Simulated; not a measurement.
## Two states of VPbO$_{3}$

```
Pb V O
1.0
     3.84422    3.84422    0.00000
     3.84422   -3.84422    0.00000
     0.00000    0.00000    4.74386
Pb V O
2 2 6
Cartesian
  0.0000 0.0000 0.0000
  3.8442 0.0000 0.0000
  1.9221 -1.9221 2.6917
  1.9221 1.9221 2.6917
  1.9221 -1.9221 0.9972
  1.9221 1.9221 0.9972
  1.9221 0.0000 3.2804
  5.7663 0.0000 3.2804
  3.8442 -1.9221 3.2804
  3.8442 1.9221 3.2804
```

Single point with r2SCAN. Cutoff 500 eV, PAW datasets, 4×4×4 (shifted by 0.5, 0.5, 0.5 steps) k mesh, fermi-dirac filling (width 0.0105 eV).

State A: V3 up, V4 down (collinear spin). State B: V3 up, V4 up (collinear spin).

Compare the two self-consistent states.

State A is lower by 3.6 meV an atom at zero smearing.

| state | free energy (meV/atom) | largest moment in a small sphere (μB) | net moment (μB/cell) | gap on mesh (eV) | pressure (GPa) | largest force (eV/Å) |
| --- | --- | --- | --- | --- | --- | --- |
| A | 0.0 | 0.73 | 0.00 | 1.13 | -6.3 | 1.73 |
| B | 3.6 | 0.75 | 2.00 | 0.67 | -6.2 | 1.72 |

Origin: a database entry at a rescaled volume. Caveats: no spin-orbit coupling, which can shift this gap by tenths of an eV; atoms or cell far from equilibrium; an odd or shifted mesh can miss the band edges, so this level's true gap may be smaller.

Cost: of two timed runs behind this (inputs of 10 atoms), the shorter took 35 s of wall time and the longer 47 s, on 2 threads (processor not recorded). The program was a development build.
